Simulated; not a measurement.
The calculation used an electronic-structure code, DFT PBE, scalar-relativistic, plane waves, PAW. All cells share a 420 eV cutoff and Γ-centred k meshes spaced at most about 0.3 Å⁻¹ (about 0.25 or finer for metals, 2π included). No spin polarisation.

Each guess is relaxed in cell and atoms at zero pressure, on a coarse mesh first where it starts far from rest and then on a converged one. The steps can't lower the symmetry of the start, but it can rise. Energies are static (0 K, no zero-point motion).

Two unrelaxed guesses for BaB₆:

Guess 1.

```yaml
crystal:
  lattice:
    - [4.12315, 0.00000, 0.00000]
    - [-2.06158, 3.57076, 0.00000]
    - [0.00000, 0.00000, 4.71990]
  atoms:
    - { symbol: Ba, position: [0.00000, 0.00000, 0.00000] }
    - { symbol: B, position: [0.28681, 0.00000, 0.50000] }
    - { symbol: B, position: [0.00000, 0.28681, 0.50000] }
    - { symbol: B, position: [0.71319, 0.71319, 0.50000] }
    - { symbol: B, position: [0.71319, 0.00000, 0.50000] }
    - { symbol: B, position: [0.00000, 0.71319, 0.50000] }
    - { symbol: B, position: [0.28681, 0.28681, 0.50000] }
```

Guess 2.

```yaml
crystal:
  lattice:
    - [4.91709, 0.00000, 0.00000]
    - [-2.45854, 4.25832, 0.00000]
    - [0.00000, 0.00000, 4.54327]
  atoms:
    - { symbol: Ba, position: [0.00000, 0.00000, 0.00000] }
    - { symbol: B, position: [0.33300, 0.00000, 0.25000] }
    - { symbol: B, position: [0.00000, 0.33300, 0.25000] }
    - { symbol: B, position: [0.66700, 0.66700, 0.25000] }
    - { symbol: B, position: [0.00000, 0.66700, 0.75000] }
    - { symbol: B, position: [0.66700, 0.00000, 0.75000] }
    - { symbol: B, position: [0.33300, 0.33300, 0.75000] }
```

Task: Do they relax into the same structure? If not, which is lower?

Result: No. Guess 1 ends lower, by 15 meV/atom. Guess 1: P6/mmm at 9.9 Å³/atom → P6/mmm at 16.8 Å³/atom; Guess 2: P-31m at 13.6 Å³/atom → P6/mmm at 14.1 Å³/atom. Counting B atoms around Ba (those within 1.25 times the shortest such distance or 1.15 times the sum of covalent radii), the end of guess 1 and the end of guess 2 both have Ba 12. The end of guess 1 and the end of guess 2 both hold B–B nets. End of guess 1. Conventional cell: a = 5.095 Å, c = 5.235 Å. Ba is surrounded by 12 B at 3.13 Å; around B lie 3 B at 1.67–1.71 Å, 6 B at 2.93–2.96 Å and 2 Ba at 3.13 Å. End of guess 2. Conventional cell: a = 3.428 Å, c = 9.703 Å. Ba is surrounded by 12 B at 3.09 Å and 6 Ba at 3.43 Å; B has 4 B at 1.71 Å, 4 B at 2.97 Å and 2 Ba at 3.09 Å.

Ends held by symmetry can be saddle points. Neither end is the lowest form computed: that has space group Pm-3m (No. 221), is reached from a Materials Project cell and lies 0.93 eV/atom below the better end. Even the lowest of the cells shown lies +0.50 eV/atom against the elements. For metals, differences of a few meV/atom aren't resolved. Weakly bound directions are ill-defined at this level, which has no dispersion term (P6/mmm at 14.1 Å³/atom), and this can change margins and order among such cells. Some structure types and database cells were kept out of the candidates from the start, so a known form may be missing.
